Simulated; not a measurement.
How much do the gradients of BaTiO3 depend on the method?

Cell: a structure deposited in the COD, its atoms then relaxed with PBE in this cell.

```yaml
crystal:
  lattice:
    - [2.82767, 1.63255, 2.31773]
    - [-2.82767, 1.63255, 2.31773]
    - [0.00000, -3.26511, 2.31773]
  atoms:
    - { symbol: Ba, position: [0.99805, 0.99805, 0.99805] }
    - { symbol: Ti, position: [0.48636, 0.48636, 0.48636] }
    - { symbol: O, position: [0.51010, 0.51010, 0.01669] }
    - { symbol: O, position: [0.01669, 0.51010, 0.51010] }
    - { symbol: O, position: [0.51010, 0.01669, 0.51010] }
```

Atom numbers follow the list; atoms alike are taken as one site, whose name carries the number of the first.

First run. The numbers come from a DFT calculation (PBE, plane waves and PAW, scalar-relativistic, 420 eV cutoff, Γ-centred 8×8×8 k-points, Fermi–Dirac smearing 0.02 eV).

```tsv
site	atom	V_zz (10²¹ V/m²)	η
Ba	1	0.31	0.00
Ti	2	1.07	0.00
O	3	2.21	0.01
```

Second run. The same atoms and settings, except that the functional is PBEsol.

(1) What does the second run give?

Answers

(1) 

```csv
site,atom,V_zz,η,change of V_zz
Ba,1,0.29,0.00,-0.02
Ti,2,1.06,0.00,-0.01
O,3,2.03,0.01,-0.18
```

The largest change of V_zz is on O, from 2.21 to 2.03. In per cent, |V_zz| changes by -1 on Ti, -8 on O (all sites that start above 0.5).

Without spin–orbit coupling (the program notes it for Ba) the gradients can shift by some per cent, and by up to a factor of two, as the program warns.
For the first run: At this cell the principal stresses reach 5 GPa in size with PBE, which can matter for small gradients.

Of two timed runs behind this (inputs of 5 atoms), the shorter needed 15 s of wall time and the longer 48 s, on one thread of Intel Xeon Platinum 8488C (Sapphire Rapids). Launch command: `dft run input.yaml --threads 1 --pin off --max-ram 3072MiB --backend cpu --events-out ev --progress --plain --runs-dir out`. The hosts were shared with other jobs. The program was a development build.
